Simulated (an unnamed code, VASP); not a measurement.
**One calculation of SiRu, two programs**

```
Si Ru
1.0
     3.11213    0.00000    0.00000
     0.00000    2.89997    0.00000
     0.00000    0.00000    2.89997
Si Ru
1 1
Direct
  0.50000 0.50000 0.50000
  0.00000 0.00000 0.00000
```

Change from the starting cell: uniaxial strain along a, b, c and atoms relaxed: +6.0 %.

Alike in both runs: functional PBE; k mesh 14 × 14 × 14; occupations gaussian, width 0.1 eV; no spin polarisation.

The unnamed code relaxed the structure, and its values are those at the end. VASP's run is a single point on that final structure, the one shown.

|  | VASP | unnamed code |
| --- | --- | --- |
| version | VASP 6.6.1 | unnamed code |
| potentials or method | VASP PAW PBE potentials, release 64 (Si, Ru_pv) | scalar-relativistic, plane waves, PAW |
| plane-wave cutoff (eV) | 520 | 420 |
| valence electrons in the cell | 18 | 20 |

```csv
,VASP,unnamed code,unnamed code less VASP
gap on the k mesh at the Fermi level (eV),none,none,-
pressure (GPa),-7.0,-7.0,+0.03
```

A gap of «none» marks a metal or a gap that the smearing closes. With one functional, cell and mesh, what is left measures potentials, basis and numerics. The two sets of potentials don't hold the same shells in valence.
